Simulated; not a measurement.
MgPd, DFT, PBEsol, all-electron LAPW, scalar-relativistic, run on 1 thread of Arm Neoverse V2 on a shared host.

The cell is COD entry 1538006, as deposited and not checked against the literature; nothing was relaxed. The listed cell was then made from it by scaling, straining or moving an atom.

Command: `dft run input.yaml --threads 1 --pin off --max-ram 3072MiB --backend cpu --events-out ev --progress --plain --runs-dir out`

```yaml
crystal:
  lattice:
    - [3.16, 0.0, 0.0]
    - [0.0, 3.16, 0.0]
    - [0.0, 0.0, 3.1284]
  atoms:
    - { symbol: Mg, position: [0.0, 0.0, 0.0] }
    - { symbol: Pd, position: [0.5, 0.5, 0.5] }
kpoints:
  mp_grid: { grid: [12, 12, 12] }
  band_path:
    path:
      - [0.0, 0.0, 0.0]
      - [0.0, 0.5, 0.0]
      - [0.5, 0.5, 0.0]
      - [0.0, 0.0, 0.0]
      - [0.0, 0.0, 0.5]
      - [0.0, 0.5, 0.5]
      - [0.5, 0.5, 0.5]
      - [0.0, 0.0, 0.5]
      - [0.0, 0.5, 0.0]
    npoints: 5
scf:
  occupations: { method: fermi_dirac, width: 0.03 }
hamiltonian:
  xc: pbesol
  pseudopotentials: { kind: all_electron, lapw: { basis_error: 0.001 } }
output:
  forces: true
  stress: true
  eigenvalues: true
```

Q: How large is the problem that the program sets up?

A: 196 irreducible k-points, 251 plane waves at Γ, 18 bands.

Q: About how long does it take, and how much memory does it use?

A: 24 s of wall time for 8 SCF iterations, with a peak of 0.51 GiB. Times on shared machines scatter by tens of per cent.
